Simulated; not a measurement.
## Cs3Bi: one input, then a changed one

Structure from Materials Project entry mp-635413 (possibly hypothetical), not relaxed further.

First run: DFT, r2SCAN, PAW with the program's default frozen-core files, scalar-relativistic.

Command: `dft run input.yaml --threads 1 --pin off --max-ram 4096MiB --backend cpu --events-out ev --progress --plain --runs-dir out` The run took 49 s on 1 thread of Intel(R) Xeon(R) 6975P-C (Granite Rapids), with other jobs on the host, peak memory 1.1 GiB.

```yaml
crystal:
  lattice:
    - [0.0, 4.696593825, 4.696593825]
    - [4.696593825, 0.0, 4.696593825]
    - [4.696593825, 4.696593825, 0.0]
  atoms:
    - { symbol: Cs, position: [0.25, 0.25, 0.25] }
    - { symbol: Cs, position: [0.75, 0.75, 0.75] }
    - { symbol: Cs, position: [0.5, 0.5, 0.5] }
    - { symbol: Bi, position: [0.0, 0.0, 0.0] }
kpoints:
  mp_grid: { grid: [8, 8, 8] }
  band_path:
    path:
      - [0.0, 0.0, 0.0]
      - [0.5, 0.0, 0.5]
      - [0.625, 0.25, 0.625]
      - [0.375, 0.375, 0.75]
      - [0.0, 0.0, 0.0]
      - [0.5, 0.5, 0.5]
      - [0.5, 0.25, 0.75]
      - [0.5, 0.0, 0.5]
    npoints: 14
scf:
  occupations: { method: fermi_dirac, width: 0.03 }
hamiltonian:
  xc: r2scan
  pseudopotentials: { kind: paw }
output:
  forces: true
  stress: true
  eigenvalues: true
  efg: { contact_densities: true }
  populations: true
  bader: true
  dos: { projected: true, de: 0.2, e_range: [-14, 8] }
  write_density: true
  write_potential: true
  elf: true
  volumetric_format: npy
```

Result: converged; pressure -0.08 GPa; gap on the k mesh 0.78 eV; 7 SCF iterations.

Spin–orbit coupling is left out, though it moves levels of the heavy atoms by tenths of an eV or more.

A second run of a changed input logged this at its end:

```
Error: inconsistent input (scf.n_extra_bands, scf.occupations.method): n_bands = 21 leaves no empty band above the 21 bands per channel that the deck's 42 electrons occupy, and the occupations search for the Fermi level (a smearing at a finite width, or tetrahedra): a level found among occupied bands alone can fill a metal as an insulator; raise scf.n_extra_bands until at least 22 bands are solved (omitted, it auto-derives to 30) (see scf.n_extra_bands in the input reference)
```

Task: What was wrong with the input?

Result: Too few bands, by this change (others could give a like log):
```diff
@@ -23,5 +23,7 @@
     npoints: 14
 scf:
-  occupations: { method: fermi_dirac, width: 0.03 }
+  occupations: { method: fermi_dirac, width: 0.3 }
+  n_extra_bands: 0
+  max_iter: 100
 hamiltonian:
   xc: r2scan
@@ -33,9 +35,3 @@
   efg: { contact_densities: true }
   populations: true
-  bader: true
-  dos: { projected: true, de: 0.2, e_range: [-14, 8] }
-  write_density: true
-  write_potential: true
-  elf: true
-  volumetric_format: npy
```
